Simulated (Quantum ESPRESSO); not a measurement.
# IrRu: Wannier functions with PBEsol

The system is IrRu.

```
Ir Ru
1.0
     1.34814    0.77835    4.42578
    -1.34814    0.77835    4.42578
     0.00000   -1.55670    4.42578
Ir Ru
1 1
Direct
  0.00000 0.00000 0.00000
  0.50000 0.50000 0.50000
```

The cell comes from a database or a generator and needn't be the stable form of this composition.

```json
{"Program": "Quantum ESPRESSO 7.5", "Task": "Wannier functions", "Functional": "PBEsol", "Potentials or basis": "GBRV 1.5 PBEsol", "Cutoff": "612 eV", "Density cutoff": "4898 eV", "k mesh": "9 × 9 × 9", "Occupations": "fermi-dirac, width 0.05 eV", "Spin": "no spin polarisation", "Mixing beta": "0.5", "Most SCF iterations": "120", "SCF threshold": "4e-10 Ry", "k mesh for the Wannier functions": "7 × 7 × 7"}
```

- Pressure: -5.9 GPa
- Band gap on the k mesh: none (metal or under the smearing width)
- Total Wannier spread: 45.59 Å² over 18 functions
- RMS miss of the Wannier bands: 0.046 eV

Stress tensor (GPa, compression positive):
```
-4.85  0.00  0.00
 0.00 -4.85  0.00
 0.00  0.00 -7.85
```

Levels at the corners of the path, in eV from the Fermi level:
```tsv
point	band 12	band 13	band 14	band 15	band 16	band 17	band 18	band 19	band 20	band 21
Γ	-3.19	-2.91	-2.91	-0.59	-0.59	0.07	1.35	1.35	8.65	11.04
L	-3.13	-2.56	-1.64	-1.05	1.40	1.68	4.38	4.75	9.07	9.93
B1	-3.51	-2.65	-1.19	-1.11	0.92	1.08	6.38	7.26	7.83	9.12
B	-3.51	-2.65	-1.19	-1.11	0.92	1.08	6.38	7.26	7.83	9.12
Z	-3.24	-3.24	-2.30	-2.30	-0.69	-0.69	-0.18	-0.18	11.04	14.14
Γ	-3.19	-2.91	-2.91	-0.59	-0.59	0.07	1.35	1.35	8.65	11.04
X	-3.66	-2.67	-1.36	-0.83	0.66	1.08	6.20	7.09	8.36	9.94
Q	-3.66	-2.67	-1.36	-0.83	0.66	1.08	6.20	7.09	8.36	9.94
F	-3.28	0.09	1.26	1.33	1.45	1.90	1.92	2.70	8.28	11.04
P1	-3.03	-1.15	0.47	0.97	1.28	1.72	2.72	3.15	8.27	11.04
Z	-3.24	-3.24	-2.30	-2.30	-0.69	-0.69	-0.18	-0.18	11.04	14.14
L	-3.13	-2.56	-1.64	-1.05	1.40	1.68	4.38	4.75	9.07	9.93
P	-3.03	-1.15	0.47	0.97	1.28	1.72	2.72	3.15	8.27	11.04
```

Wannier functions:
```csv
function,nearest atom,distance (Å),spread (Å²),on-site energy from the reference level (eV)
1,2 Ru,0.01,0.96,-0.05
2,2 Ru,0.01,0.94,-0.21
3,1 Ir,0.17,1.35,-0.63
4,2 Ru,0.01,0.98,-0.18
5,1 Ir,0.12,1.26,-0.76
6,1 Ir,0.04,1.14,-0.80
7,1 Ir,1.26,5.30,7.11
8,1 Ir,0.08,1.18,-0.81
9,2 Ru,0.01,1.02,-0.11
10,1 Ir,0.12,1.62,0.44
11,2 Ru,0.29,7.04,9.71
12,2 Ru,0.03,1.09,0.05
13,1 Ir,0.83,4.17,5.41
14,1 Ir,0.00,0.11,11.02
15,1 Ir,1.41,4.80,8.00
16,2 Ru,1.51,3.74,6.60
17,1 Ir,0.77,4.04,5.50
18,1 Ir,1.57,4.87,8.23
```

Parts of the spread (Å²): invariant 26.68, diagonal 1.838, off-diagonal 17.08, total 45.59. Against the direct bands the interpolation misses by 46 meV (root mean square) and 227 meV at most, for states up to 1 eV over the reference level.

Run time: 9.3 min on 1 thread of Intel(R) Xeon(R) Platinum 8488C (Sapphire Rapids), on a shared host, peak memory 0.23 GiB.

Caveat: spin-orbit coupling is left out, which moves the levels of the heavy elements.
